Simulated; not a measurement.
# Ag: the effect of target pressure

Crystal: Ag.

```
Ag
1.0
    -1.65565    1.65565    1.65565
     1.65565   -1.65565    1.65565
     1.65565    1.65565   -1.65565
Ag
1
Cartesian
  0.0000 0.0000 0.0000
```

This isn't the form of Ag at room conditions, which is fcc.

Alike in all runs:

| Quantity | Value |
| --- | --- |
| Program | unnamed code |
| Task | relaxation of cell and atoms |
| Functional | PBEsol |
| Potentials or basis | all-electron LAPW, scalar-relativistic |
| Basis error allowed | 0.001 eV/atom |
| k mesh | 11 × 11 × 11 |
| Occupations | fermi-dirac, width 0.05 eV |
| Spin | no spin polarisation |

Each run relaxes the cell or the atoms first.

**Question.** One run gave: relaxed volume 16.15 Å³/atom. Which target pressure did it use?
A. 5 GPa
B. 20 GPa
C. 0 GPa
D. 30 GPa
E. 10 GPa

**Answer.** A.

| target pressure | relaxed volume (Å³/atom) |
| --- | --- |
| 0 GPa | 16.79 |
| 5 GPa | 16.15 |
| 10 GPa | 15.64 |
| 20 GPa | 14.84 |
| 30 GPa | 14.24 |

Caveats: the volume moved by over 15 % (some runs).

Runs at the PBE level aren't shown here.

Timing: 5 timed runs behind this (PBEsol cell relaxation) took 16 to 25 s of wall time each (median 23 s), on one thread of Arm Neoverse N1. Launch command: `dft run input.yaml --threads 1 --pin off --max-ram 3072MiB --backend cpu --events-out ev --progress --plain --runs-dir out`. The hosts were shared with other jobs. The program was a development build.
